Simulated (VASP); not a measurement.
The system is TmIr.

```xyz
2
Lattice="3.3530 0.0000 0.0000 0.0000 3.3530 0.0000 0.0000 0.0000 3.3530" Properties=species:S:1:pos:R:3 pbc="T T T"
Ir    0.0000    0.0000    0.0000
Tm    1.6765    1.6765    1.6765
```

Base run:

| Item | Value |
| --- | --- |
| Program | VASP 6.6.1 |
| Functional | LDA |
| Potentials or basis | VASP PAW PBE potentials, release 64 (Ir, Tm) |
| Cutoff | 520 eV |
| k mesh | 6 × 6 × 6 |
| Occupations | fermi-dirac, width 0.05 eV |
| Spin | collinear spin, ferromagnetic start |
| Starting moments | [0.6, 2.0] μB |

Its results: pressure -5.8 GPa; net moment 1.45 μB per cell; site moments Ir +0.02; Tm +1.44 μB.

After a change of settings the same cell gave: pressure 5.5 GPa; net moment 1.48 μB per cell; site moments Ir +0.01; Tm +1.48 μB. Which change was it?
A. functional from LDA to SCAN
B. functional from LDA to PW91
C. functional from LDA to RPBE
D. functional from LDA to BLYP

B.

PW91 binds less tightly than LDA, so the same cell stands under more pressure.

Caveats: the magnetic or orbital state may not be the lowest; the PAW data sets were made with another functional, which shifts forces and pressure a little.

Timing: 9 timed runs behind this (inputs of 2 atoms) took 2.6 to 14 min of wall time each (median 3.3 min), on one MPI rank of Intel Xeon Platinum 8488C (Sapphire Rapids). Of these: PBE band structure, 2.6 min; LDA band structure, 3.3 min; RPBE band structure, 3.4 min; SCAN band structure, 14 min. Each time covers all that its run computed. The hosts were shared with other jobs.
